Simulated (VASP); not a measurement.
Runs of VASP 6.6.1 on Na3Bi. The structure is hexagonal, space group P6_3/mmc (No. 194). The conventional cell has a = 5.448 Å, b = 5.448 Å, c = 9.655 Å, α = 90.00°, β = 90.00°, γ = 120.00°. Around Bi (site symmetry -6m2) lie 11 Na at 3.15 to 3.53 Å. Na (site symmetry 3m) is surrounded by 4 Bi at 3.22 to 3.53 Å and 7 Na at 3.22 to 3.53 Å. Na (site symmetry -6m2) is surrounded by 3 Bi at 3.15 Å and 6 Na at 3.53 Å. 

| level | potentials or basis | gap on the mesh (eV) | pressure (GPa) | relaxed volume (Å³/atom) | largest force (eV/Å) |
| --- | --- | --- | --- | --- | --- |
| LDA | VASP PAW LDA potentials, release 64 (Bi_d, Na_pv) | none | 0.0 | 28.82 | 0.01 |
| PBEsol | VASP PAW PBE potentials, release 64 (Bi_d, Na_pv) | none | 0.0 | 30.62 | 0.01 |
| PW91 | VASP PAW PBE potentials, release 64 (Bi_d, Na_pv) | none | 0.0 | 31.69 | 0.01 |
| vdW-DF-cx | VASP PAW PBE potentials, release 64 (Bi_d, Na_pv) | none | 0.0 | 31.35 | 0.01 |
| revPBE | VASP PAW PBE potentials, release 64 (Bi_d, Na_pv) | none | 0.0 | 33.14 | 0.01 |
| AM05 | VASP PAW PBE potentials, release 64 (Bi_d, Na_pv) | none | 0.0 | (c) | 0.01 |
| RPBE | VASP PAW PBE potentials, release 64 (Bi_d, Na_pv) | none | 0.0 | 33.33 | 0.01 |
| rev-vdW-DF2 | VASP PAW PBE potentials, release 64 (Bi_d, Na_pv) | none | 0.0 | (b) | 0.01 |
| BLYP | VASP PAW PBE potentials, release 64 (Bi_d, Na_pv) | none | 0.0 | 32.45 | 0.01 |
| optB88-vdW | VASP PAW PBE potentials, release 64 (Bi_d, Na_pv) | none | 0.0 | 30.69 | 0.01 |
| PBE | VASP PAW PBE potentials, release 64 (Bi_d, Na_pv) | none | 0.0 | (a) | - |

Alike in all rows: task relaxation of cell and atoms; no spin polarisation; cell relaxed; k mesh 5 × 5 × 3; cutoff (eV) 600; smearing fermi-dirac 0.05 eV.

Task: Fill in the values left out.

Result: (a) 31.70; (b) 30.85; (c) 31.18.

Caveats: spin-orbit coupling is left out, which moves the levels of the heavy elements; the PAW data sets were made with another functional, which shifts forces and pressure a little (some runs).

A k mesh can miss the band edges, and the runs leave out spin-orbit coupling on Bi.

A gap of «none» marks a metal or a gap under the smearing width.

Timing: 11 timed runs behind this (inputs of 8 atoms) took 4 to 33 min of wall time each (median 8.4 min), on one MPI rank of Intel Xeon Platinum 8259CL (Skylake/Cascade Lake). Among them: PBEsol cell relaxation, 4 min; AM05 cell relaxation, 6.3 min; revPBE cell relaxation, 8.2 min; PW91 cell relaxation, 8.6 min; BLYP cell relaxation, 18 min; vdW-DF-cx cell relaxation, 33 min. Launch command: `mpirun -np 1 vasp_std > vasp.out`. This isn't a like-for-like benchmark. The hosts were shared with other jobs.
